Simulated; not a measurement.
**GaP: stiffness from a series of strains**

```
CELL_PARAMETERS angstrom
0.00000 2.72525 2.72525
2.72525 0.00000 2.72525
2.72525 2.72525 0.00000
ATOMIC_POSITIONS crystal
Ga 0.00000 0.00000 0.00000
P 0.75000 0.75000 0.75000
```

Atom numbers follow the list: Ga1, P2.

The cell comes from COD entry 9008846, which wasn't checked; take it as a given geometry.

The calculation used an electronic-structure code, DFT, LDA, all-electron LAPW, scalar-relativistic.

Settings: a Γ-centred 10×10×10 k mesh, Fermi–Dirac smearing of 0.05 eV, basis error target 0.5 meV/atom, no spin polarisation.

The strain is applied along the Cartesian axes of the cell as listed (the other components stay zero). Fractional coordinates are held (clamped ions).

σ is the change of stress from the unstrained cell, whose pressure is -2.73 GPa (positive in compression); in σ tension is positive, so slopes are stress–strain coefficients at that pressure.

Only quantities that a quadratic follows smoothly over the whole series are listed; rougher ones are left out.

```csv
εzz,σzz (GPa),σxx (GPa)
-0.0300,-4.01,-1.76
-0.0200,-2.65,-1.12
-0.0100,-1.31,-0.54
0.0000,0.00,0.00
0.0200,2.53,0.94
0.0300,3.74,1.35
```

**Question.** Fit the series and read off the stiffness at zero strain.

**Answer.** Least-squares fits y = p0 + p1 x + p2 x² to the rows give σzz (GPa): p1 = 129, p2 = -150; σxx (GPa): p1 = 51.7, p2 = -230. So C11 = 129 GPa and C12 = 52 GPa, which gives B = (C11 + 2 C12)/3 = 78 GPa.

**Question.** One run, at εzz = 0.0100, is withheld. Predict its row.

**Answer.** The fits give 1.28, 0.50; the run gave 1.28, 0.49.

Time and hardware: 7 timed runs behind this (inputs of 2 atoms) needed 22 to 34 s of wall time each (median 33 s), on one thread of Arm Neoverse V2. Launch command: `dft run input.yaml --threads 1 --pin off --max-ram 3072MiB --backend cpu --events-out ev --progress --plain --runs-dir out`. The hosts were shared with other jobs. The program was a development build.
